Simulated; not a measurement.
## CrBr₂ (C2/m): majority and minority states

Geometry: a structure from the Materials Project; nothing is relaxed.

Settings: PBEsol, 10×10×5 k mesh, Fermi–Dirac smearing of 0.03 eV. LAPW is all-electron LAPW. Site moments are integrated in spheres about the atoms.

The run was typed so:

```yaml
crystal:
  lattice:
    - [3.744669, -1.831055, 0.0]
    - [3.744669, 1.831055, 0.0]
    - [-0.726847, 0.0, 6.465946]
  atoms:
    - { symbol: Cr, position: [0.0, 0.0, 0.0], spin: 3.5 }
    - { symbol: Br, position: [0.645774, 0.645774, 0.233228] }
    - { symbol: Br, position: [0.354226, 0.354226, 0.766772] }
magnetization:
  spin_polarized: true
kpoints:
  mp_grid: { grid: [10, 10, 5] }
scf:
  occupations: { method: fermi_dirac, width: 0.03 }
  lower_state_search: "off"
hamiltonian:
  xc: pbesol
  pseudopotentials: { kind: all_electron, lapw: { basis_error: 0.001 } }
output:
  forces: true
  stress: true
  eigenvalues: false
  populations: true
  dos: { projected: true, de: 0.1, e_range: [-8, 5] }
```

Command: `dft run input.yaml --threads 2 --pin off --max-ram 6144MiB --backend cpu --events-out ev --progress --plain --runs-dir out`

Task: Give the density of states by spin, smoothed by a Gaussian of 0.15 eV.

Result: 
| E − E_F (eV) | majority (states/eV/cell) | minority (states/eV/cell) |
| --- | --- | --- |
| -7.00 | 0.00 | 0.00 |
| -6.60 | 0.00 | 0.00 |
| -6.20 | 0.02 | 0.00 |
| -5.80 | 0.85 | 0.04 |
| -5.40 | 1.53 | 1.00 |
| -5.00 | 1.57 | 1.90 |
| -4.60 | 1.74 | 1.54 |
| -4.20 | 2.48 | 1.78 |
| -3.80 | 2.50 | 1.99 |
| -3.40 | 2.40 | 3.33 |
| -3.00 | 1.69 | 2.87 |
| -2.60 | 0.29 | 0.67 |
| -2.20 | 0.00 | 0.01 |
| -1.80 | 0.35 | 0.00 |
| -1.40 | 3.27 | 0.00 |
| -1.00 | 3.64 | 0.00 |
| -0.60 | 1.77 | 0.00 |
| -0.20 | 0.90 | 0.00 |
| 0.20 | 0.45 | 0.00 |
| 0.60 | 1.88 | 0.00 |
| 1.00 | 0.18 | 0.04 |
| 1.40 | 0.00 | 0.71 |
| 1.80 | 0.00 | 2.08 |
| 2.20 | 0.00 | 4.93 |
| 2.60 | 0.04 | 4.08 |
| 3.00 | 0.08 | 0.74 |
| 3.40 | 0.23 | 0.03 |
| 3.80 | 1.03 | 0.09 |
| 4.20 | 1.68 | 0.26 |
Site moments (μB): Cr1 3.68, Br2 -0.02, Br3 -0.02. Cell moment 4.00 μB.

Löwdin populations of d and f shells (filled inner shells left out):

```json
{"shell": "Cr1 3d", "up": "4.31", "down": "0.43"}
```

The runs typed with the search for lower states off end where their start leads. None of this fixes the real material's magnetic order: only patterns that fit the cell were computed, without spin fluctuations and on one mesh and smearing, with a functional that can overstate moments.

Cost: the run behind this (3 atoms in its input) took 2 min of wall time on 2 threads of Arm Neoverse V2, with a peak memory of 1.4 GiB. The host was shared, and the program was a development build.
